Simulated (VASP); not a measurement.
**LiHF₂ in VASP 6.6.1, single-point calculation**

INCAR

```
SIGMA = 0.02
ISMEAR = -1
LASPH = .TRUE.
LREAL = .FALSE.
LCHARG = .FALSE.
PREC = Accurate
EDIFF = 1E-7
ENCUT = 520
NSW = 0
ISIF = 2
LWAVE = .FALSE.
NELM = 120
IBRION = -1
NBANDS = 17
GGA = RE
```

KPOINTS

```
KPOINTS created by Atomic Simulation Environment
0
Gamma
10 10 10
0 0 0
```

POSCAR

```
Li H  F
 1.0000000000000000
     1.4084060206100748    0.8131435951108500    4.1881345635032359
    -1.4084060206100748    0.8131435951108500    4.1881345635032359
     0.0000000000000000   -1.6262871902716998    4.1881345634935281
 Li  H   F
   1   1   2
Cartesian
  0.0000000000000000  0.0000000000000000  0.0000000000000000
 -0.0000000000000000 -0.0000000000249998  6.2822018452500012
  0.0000000000000000 -0.0000000000205760  5.1705322269010647
 -0.0000000000000001 -0.0000000000294237  7.3938714635989395
```

The recommended PBE PAW datasets give the neutral cell 18 valence electrons.

Command

```
mpirun -np 1 vasp_std
```

OSZICAR

```
N       E                     dE             d eps       ncg     rms          rms(c)
DAV:   1     0.791812275547E+02    0.79181E+02   -0.99580E+03  4000   0.107E+03
DAV:   2    -0.149731822363E+02   -0.94154E+02   -0.91507E+02  5044   0.256E+02
DAV:   3    -0.183268955414E+02   -0.33537E+01   -0.33372E+01  4925   0.429E+01
DAV:   4    -0.184063001186E+02   -0.79405E-01   -0.79354E-01  4592   0.719E+00
DAV:   5    -0.184083253479E+02   -0.20252E-02   -0.20251E-02  4640   0.951E-01    0.682E+00
DAV:   6    -0.171688265787E+02    0.12395E+01   -0.22982E+00  4066   0.141E+01    0.212E+00
DAV:   7    -0.171471287550E+02    0.21698E-01   -0.14237E-01  5286   0.338E+00    0.136E+00
DAV:   8    -0.171638858961E+02   -0.16757E-01   -0.48807E-02  4176   0.227E+00    0.179E-01
DAV:   9    -0.171660376266E+02   -0.21517E-02   -0.60498E-03  4655   0.629E-01    0.913E-02
DAV:  10    -0.171666982050E+02   -0.66058E-03   -0.51557E-04  4111   0.225E-01    0.268E-02
DAV:  11    -0.171668092666E+02   -0.11106E-03   -0.13518E-04  4293   0.977E-02    0.185E-02
DAV:  12    -0.171668255919E+02   -0.16325E-04   -0.32596E-05  4120   0.458E-02    0.550E-03
DAV:  13    -0.171668256427E+02   -0.50843E-07   -0.11761E-06  5401   0.108E-02    0.131E-03
DAV:  14    -0.171668258481E+02   -0.20540E-06   -0.29630E-07  4062   0.472E-03    0.250E-04
DAV:  15    -0.171668258565E+02   -0.83296E-08   -0.89002E-09  3571   0.914E-04
   1 F= -.17166826E+02 E0= -.17166826E+02  d E =-.649492E-15
```

Standard output (part)

```
POSCAR found type information on POSCAR LiH F
 POSCAR found :  3 types and       4 ions
 LDA part: xc-table for (Slater+PW92), standard interpolation
 POSCAR, INCAR and KPOINTS ok, starting setup
 WAVECAR not read
 entering main loop
```

From OUTCAR

```
k-points           NKPTS =    116   k-points in BZ     NKDIM =    116   number of bands    NBANDS=     17

   NELECT =      18.0000    total number of electrons

   dimension x,y,z NGX =    36 NGY =   36 NGZ =   36
   dimension x,y,z NGXF=    72 NGYF=   72 NGZF=   72

  energy-cutoff  :      520.00
  volume of cell :       28.78
      direct lattice vectors                 reciprocal lattice vectors
     1.408406021  0.813143595  4.188134564     0.355011263  0.204965848  0.079589929
    -1.408406021  0.813143595  4.188134564    -0.355011263  0.204965848  0.079589929
     0.000000000 -1.626287190  4.188134563     0.000000000 -0.409931696  0.079589929

 k-points in reciprocal lattice and weights: KPOINTS created by Atomic Simulation Env
   0.00000000  0.00000000  0.00000000       0.001
   0.10000000  0.00000000 -0.00000000       0.006
   0.20000000  0.00000000 -0.00000000       0.006
   0.30000000  0.00000000 -0.00000000       0.006
   0.40000000  0.00000000  0.00000000       0.006
   0.50000000  0.00000000  0.00000000       0.003
   0.10000000  0.10000000 -0.00000000       0.006
   0.20000000  0.10000000 -0.00000000       0.012
   ...

 E-fermi :  -1.0773

 k-point     1 :       0.0000    0.0000    0.0000
  band No.  band energies     occupation
      1     -42.0972      2.00000
      2     -23.3716      2.00000
      3     -21.6243      2.00000
      4      -7.9788      2.00000
      5      -2.1312      2.00000
      6      -2.1312      2.00000
      7      -1.9728      2.00000
      8      -1.9728      2.00000
      9      -1.8975      2.00000
     10       7.6613      0.00000
     11      12.4916      0.00000
     12      17.2883      0.00000
     13      18.1440      0.00000
     14      20.1300      0.00000
     15      20.1300      0.00000
     16      23.8926      0.00000
     17      23.8926      0.00000

 k-point     2 :       0.1000    0.0000   -0.0000
  band No.  band energies     occupation
      1     -42.0923      2.00000
      2     -23.3338      2.00000
      3     -21.6057      2.00000
      4      -7.9234      2.00000
      5      -2.4697      2.00000
      6      -2.1901      2.00000
      7      -2.1505      2.00000
      8      -2.0049      2.00000
      9      -1.8549      2.00000
     10       7.9791      0.00000
     11      12.8618      0.00000
     12      17.2860      0.00000
     13      17.7818      0.00000
     14      20.0514      0.00000
     15      20.1449      0.00000
     16      21.7046      0.00000
     17      23.9114      0.00000

 k-point     3 :       0.2000    0.0000   -0.0000
  band No.  band energies     occupation
      1     -42.0793      2.00000
      2     -23.2322      2.00000
      3     -21.5577      2.00000
      4      -7.7779      2.00000
      5      -3.1693      2.00000
      6      -2.5395      2.00000
      7      -2.3296      2.00000
      8      -2.1003      2.00000
      9      -1.9241      2.00000
     10       8.7764      0.00000
     11      13.8308      0.00000
     12      16.5914      0.00000
     13      17.6042      0.00000
     14      19.3064      0.00000
     15      19.8995      0.00000
     16      20.1706      0.00000
     17      23.8483      0.00000

 ...

  Total        2.9401746      2.9401746      4.8837581      0.0000000     -0.0000000      0.0000000
  in kB      163.6879509    163.6879509    271.8928139      0.0000000     -0.0000000      0.0000000
  external PRESSURE =     199.7562386 kB  Pullay stress =       0.0000000 kB

 POSITION                                       TOTAL-FORCE (eV/Angst)
 -----------------------------------------------------------------------------------
      0.00000      0.00000      0.00000         0.000000      0.000000      0.000000
      0.00000     -0.00000      6.28220         0.000000      0.000000     -0.000000
      0.00000     -0.00000      5.17053         0.000000      0.000000     -0.025538
      0.00000     -0.00000      7.39387         0.000000     -0.000000      0.025538
 -----------------------------------------------------------------------------------
    total drift:                               -0.000000      0.000000      0.000000

  FREE ENERGIE OF THE ION-ELECTRON SYSTEM (eV)
  ---------------------------------------------------
  free  energy   TOTEN  =       -17.1668258565 eV

  energy  without entropy=      -17.1668258565  energy(sigma->0) =      -17.16682586
```

It converged. Results: gap between bands v and c on the k mesh 9.36 eV; least direct gap on the k mesh 9.56 eV; pressure 20.0 GPa; largest force 0.03 eV/Å. Band v is the last that the valence electrons fill when counted band by band, and c is the next.

On sound settings PBE gives a gap of 9.08 eV on its mesh and a pressure of 16.4 GPa for the intended cell.

The run took about 1.7 min on one core of a shared host (Intel Xeon Platinum 8488C) and held 0.21 GiB at most.
